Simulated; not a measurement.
Input and command of a plane-wave DFT calculation:

```yaml
crystal:
  lattice:
    - [0.0, 3.169, 3.169]
    - [3.169, 0.0, 3.169]
    - [3.169, 3.169, 0.0]
  atoms:
    - { symbol: Sn, position: [0.25, 0.25, 0.25] }
    - { symbol: Sn, position: [0.75, 0.75, 0.75] }
    - { symbol: Ir, position: [0.0, 0.0, 0.0] }
basis:
  ecutwfc: 500
kpoints:
  mp_grid: { grid: [6, 6, 6] }
hamiltonian:
  xc: r2scan
scf:
  occupations: { method: gaussian, width: 0.1 }
output:
  forces: true
  stress: true
  eigenvalues: true
```

```bash
dft run input.yaml --threads 1 --pin off --max-ram 2560MiB --backend cpu --events-out ev --progress --plain --runs-dir out
```

Processor: Arm Neoverse V1, 1 thread, on a host shared with other jobs.

Task: How long does it run, and how much memory does it take?

Result: About 7.3 s on 1 thread of Arm Neoverse V1 (shared host), peak memory 0.53 GiB. It solves 27 bands at 16 k points (the mesh reduced by symmetry) with about 1639 plane waves, in 7 SCF iterations.
